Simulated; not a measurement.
## GdIn₃ (Pm-3m) under compression and expansion

The reference geometry is a structure from the Materials Project; nothing is relaxed.

Common settings: PBE, 6×6×6 k mesh, Fermi–Dirac smearing of 0.05 eV. PAW means the program on its default frozen-core files; LAPW is all-electron LAPW. Site moments are integrated in spheres about the atoms, whose radii differ between the methods.

The reference run was typed so:

```yaml
crystal:
  lattice:
    - [4.63934027, 0.0, 0.0]
    - [0.0, 4.63934027, 0.0]
    - [0.0, 0.0, 4.63934027]
  atoms:
    - { symbol: Gd, position: [0.0, 0.0, 0.0], spin: -7.0 }
    - { symbol: In, position: [0.5, 0.0, 0.5] }
    - { symbol: In, position: [0.0, 0.5, 0.5] }
    - { symbol: In, position: [0.5, 0.5, 0.0] }
magnetization:
  spin_polarized: true
kpoints:
  mp_grid: { grid: [6, 6, 6] }
scf:
  occupations: { method: fermi_dirac, width: 0.05 }
hamiltonian:
  xc: pbe
  pseudopotentials: { kind: paw }
output:
  forces: true
  stress: true
  eigenvalues: true
  populations: true
```

Command: `dft run input.yaml --threads 2 --pin off --max-ram 6144MiB --backend cpu --events-out ev --progress --plain --runs-dir out`

The input for «volume scaled by 1.12» by LAPW differs from it in these lines, output keys apart:

```diff
-    - [4.63934027, 0.0, 0.0]
-    - [0.0, 4.63934027, 0.0]
-    - [0.0, 0.0, 4.63934027]
+    - [4.8179493977, 0.0, 0.0]
+    - [0.0, 4.8179493977, 0.0]
+    - [0.0, 0.0, 4.8179493977]
-  pseudopotentials: { kind: paw }
+  pseudopotentials: { kind: all_electron, lapw: { basis_error: 0.001 } }
```

The cell shown is scaled evenly to other volumes, and every spin-polarised run starts from the same moments.

The search for lower states is left at its default.

```json
{"V/V₀": "0.7", "Å³/atom": "17.47", "M PAW (μB/cell)": "6.84", "M LAPW (μB/cell)": "–", "largest site moment, PAW (μB)": "6.89", "P PAW (GPa)": "49.0", "P LAPW (GPa)": "–", "F − F(unpolarised), PAW (meV/atom)": "?"}
{"V/V₀": "0.76", "Å³/atom": "18.97", "M PAW (μB/cell)": "6.84", "M LAPW (μB/cell)": "–", "largest site moment, PAW (μB)": "6.92", "P PAW (GPa)": "?", "P LAPW (GPa)": "–", "F − F(unpolarised), PAW (meV/atom)": "-1783"}
{"V/V₀": "0.82", "Å³/atom": "20.47", "M PAW (μB/cell)": "6.84", "M LAPW (μB/cell)": "6.84", "largest site moment, PAW (μB)": "6.94", "P PAW (GPa)": "19.4", "P LAPW (GPa)": "19.4", "F − F(unpolarised), PAW (meV/atom)": "-1800"}
{"V/V₀": "0.88", "Å³/atom": "21.97", "M PAW (μB/cell)": "6.92", "M LAPW (μB/cell)": "6.92", "largest site moment, PAW (μB)": "6.97", "P PAW (GPa)": "11.2", "P LAPW (GPa)": "11.2", "F − F(unpolarised), PAW (meV/atom)": "-1811"}
{"V/V₀": "0.94", "Å³/atom": "23.47", "M PAW (μB/cell)": "7.00", "M LAPW (μB/cell)": "–", "largest site moment, PAW (μB)": "6.99", "P PAW (GPa)": "5.5", "P LAPW (GPa)": "–", "F − F(unpolarised), PAW (meV/atom)": "?"}
{"V/V₀": "1", "Å³/atom": "24.96", "M PAW (μB/cell)": "7.02", "M LAPW (μB/cell)": "7.02", "largest site moment, PAW (μB)": "7.00", "P PAW (GPa)": "1.3", "P LAPW (GPa)": "1.3", "F − F(unpolarised), PAW (meV/atom)": "-1825"}
{"V/V₀": "1.06", "Å³/atom": "26.46", "M PAW (μB/cell)": "7.03", "M LAPW (μB/cell)": "–", "largest site moment, PAW (μB)": "7.01", "P PAW (GPa)": "-1.6", "P LAPW (GPa)": "–", "F − F(unpolarised), PAW (meV/atom)": "-1827"}
{"V/V₀": "1.12", "Å³/atom": "27.96", "M PAW (μB/cell)": "7.07", "M LAPW (μB/cell)": "7.06", "largest site moment, PAW (μB)": "7.01", "P PAW (GPa)": "-3.7", "P LAPW (GPa)": "-3.7", "F − F(unpolarised), PAW (meV/atom)": "-1827"}
{"V/V₀": "1.2", "Å³/atom": "29.96", "M PAW (μB/cell)": "7.07", "M LAPW (μB/cell)": "–", "largest site moment, PAW (μB)": "7.00", "P PAW (GPa)": "-5.5", "P LAPW (GPa)": "–", "F − F(unpolarised), PAW (meV/atom)": "-1824"}
```

**Question.** Fill in "P PAW (GPa)" for the row "0.76".

**Answer.** 31.4.

**Question.** Fill in "F − F(unpolarised), PAW (meV/atom)" for the row "0.7".

**Answer.** -1758.

**Question.** Give the missing entry: row "0.94", column "F − F(unpolarised), PAW (meV/atom)".

**Answer.** -1820.

The moments survive down to the smallest volume, V/V₀ = 0.7 at 49 GPa, where the largest is 6.89 μB.

**Question.** How fast does the largest site moment change with volume about V₀?

**Answer.** d ln m/d ln V ≈ ln(7.008/6.992)/ln(1.06/0.94) = 0.02. A value this small marks a localised or saturated moment.

**Question.** Fit a third-order Birch–Murnaghan equation to the PAW pressures of the magnetic runs between 0.85 and 1.11 V₀. What are the zero-pressure volume and bulk modulus?

**Answer.** V = 25.58 Å³/atom (1.025 V₀), B = 52 GPa, B′ = 4.5, with a worst miss of 0.02 GPa. Cell shape and inner coordinates are held, so these aren't the relaxed crystal's values unless symmetry fixes them.

Without U a semilocal functional puts the f levels too near the Fermi level, which can change moments and the order of magnetic states; site and cell moments are spin moments. Under strong compression frozen cores are worth checking against an all-electron run. Spin–orbit coupling is left out although heavy atoms are present. With open f shells a run can end in a state that isn't the lowest. These are results for the start and cell typed. The real compound can order otherwise, in a larger cell, or not at all, since semilocal functionals at zero temperature often overstate magnetism.

Time and hardware: 22 timed runs behind this (inputs of 4 atoms) took 3.6 to 45 s of wall time each (median 9.6 s), on 2 threads of Arm Neoverse V1. The hosts were shared, so the times are rough. The program was a development build.
